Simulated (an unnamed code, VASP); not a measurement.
**TiS: VASP beside the unnamed code**

```
Ti S
1.0
     3.21237    0.00000    0.00000
    -1.60618    2.78199    0.00000
     0.00000    0.00000    3.18968
Ti S
1 1
Cartesian
  1.6062 0.9273 0.0000
  0.0000 0.0000 1.5948
```

Alike in both runs: functional PBE; dispersion D3(BJ); k mesh 15 × 15 × 14; occupations gaussian, width 0.1 eV; no spin polarisation.

The unnamed code relaxed the structure, and its values are those at the end. VASP's run is a single point on that final structure, the one shown.

```csv
,VASP,unnamed code
version,VASP 6.6.1,unnamed code
potentials or method,"VASP PAW PBE potentials, release 64 (Ti_sv, S)","scalar-relativistic, plane waves, PAW"
plane-wave cutoff (eV),520,420
valence electrons in the cell,18,18
```

```csv
,VASP,unnamed code,unnamed code less VASP
gap on the k mesh at the Fermi level (eV),none,none,-
pressure (GPa),0.1,0.0,-0.06
```

A gap of «none» marks a metal or a gap that the smearing closes.

Caveats: pairwise dispersion overbinds metals, which lowers pressure and volume.

How long it took:

|  | VASP | unnamed code |
| --- | --- | --- |
| wall time | not given | 47 s |
| run on | 1 core | 1 thread |
| processor | Intel Xeon 6975P-C (Granite Rapids) | Arm Neoverse V1 |
| launch command | `mpirun -np 1 vasp_std > vasp.out` | `dft run input.yaml --threads 1 --pin off --max-ram 2560MiB --backend cpu --events-out ev --progress --plain --runs-dir out` |

Each run was timed once on a shared host, so it is rough. The unnamed code's time covers its whole relaxation, of 5 steps. The unnamed code was a development build. These times show the scale of the cost.
